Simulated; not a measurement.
Crystal: VSe2.

```
Se V
1.0
     3.35500    0.00000    0.00000
    -1.67750    2.90552    0.00000
     0.00000    0.00000    6.13400
Se V
2 1
Direct
  0.66667 0.33333 0.75000
  0.33333 0.66667 0.25000
  0.00000 0.00000 0.00000
```

| Quantity | Value |
| --- | --- |
| Program | unnamed code |
| Task | relaxation of cell and atoms |
| Functional | BLYP |
| Dispersion | D3(BJ) |
| Potentials or basis | built-in PAW |
| Cutoff | 420 eV (not typed: the program's choice for these potentials) |
| k mesh | 9 × 9 × 5 |
| Occupations | fermi-dirac, width 0.05 eV |
| Spin | collinear spin, ferromagnetic start |
| Starting moments | [0.0, 0.0, 2.0] μB |

At the start: volume 19.93 Å³/atom.

Q: How do energy, volume and symmetry change on relaxing?

A: It ends after 7 steps and the volume is 18.82 Å³/atom (-5.6 %); space group P-3m1 (No. 164, to 0.05 Å); moment 0.67 μB per cell.

The path:
```
step  energy change (eV)  largest force (eV/Å)  volume (Å³)
   1              0.0000                0.5540        59.79
   2             -0.0079                0.6581        54.59
   3             -0.0516                0.0248        57.13
   4             -0.0540                0.0179        56.83
   5             -0.0555                0.0013        56.39
   6             -0.0555                0.0010        56.46
   7             -0.0550                0.0010        56.46
```

Final structure:
```
Se V
1.0
     3.35189    0.00000    0.00000
    -1.67595    2.90283    0.00000
     0.00000    0.00000    5.80321
Se V
2 1
Direct
  0.66667 0.33333 0.73242
  0.33333 0.66667 0.26758
  0.00000 0.00000 0.00000
```

Caveat: the plane-wave basis is chosen anew once the cell has moved, so the energies of steps on either side of that aren't comparable; the PAW data sets come from PBE, with cores solved anew for the run's functional, which leaves a small shift of forces and pressure.

The BLYP+D3(BJ) cell relaxation behind this (3 atoms in its input) took 21 s on 2 threads of Intel Xeon 6975P-C (Granite Rapids), with a peak memory of 0.54 GiB. Launch command: `dft run input.yaml --threads 2 --pin off --max-ram 5632MiB --backend cpu --events-out ev --progress --plain --runs-dir out`. The host was shared, and the program was a development build.
